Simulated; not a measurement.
# BW: the effect of functional

Crystal: BW.

```
W B
1.0
     1.58091   -4.24112    0.00000
     1.58091    4.24112    0.00000
     0.00000    0.00000    3.09513
W B
2 2
Cartesian
  1.5809 3.0145 0.7738
  1.5809 -3.0145 2.3213
  1.5809 0.5176 0.7738
  1.5809 -0.5176 2.3213
```

The cell comes from a database or a generator and needn't be the stable form of this composition.

Alike in all runs:

- Program: an electronic-structure code
- Task: band structure
- Potentials or basis: all-electron LAPW, scalar-relativistic
- Basis error allowed: 0.002 eV/atom
- k mesh: 9 × 9 × 9
- Occupations: fermi-dirac, width 0.05 eV
- Spin: no spin polarisation

```csv
functional,cutoff,pressure (GPa),largest force (eV/Å)
PBEsol,251 eV (chosen from the basis error),-3.9,0.04
LDA,252 eV (chosen from the basis error),-10.0,0.03
r2SCAN,251 eV (chosen from the basis error),?,?
```

Question: What does the run with functional r2SCAN give?

Answer: Pressure -1.1 GPa; largest force 0.03 eV/Å.

Wall time of the runs with 4 atoms in the input: r2SCAN band structure, 50 s; PBEsol band structure, 51 s; LDA band structure, 51 s. They ran on 2 threads of Arm Neoverse V1. Each time covers all that its run computed. The hosts were shared with other jobs. The program was a development build.
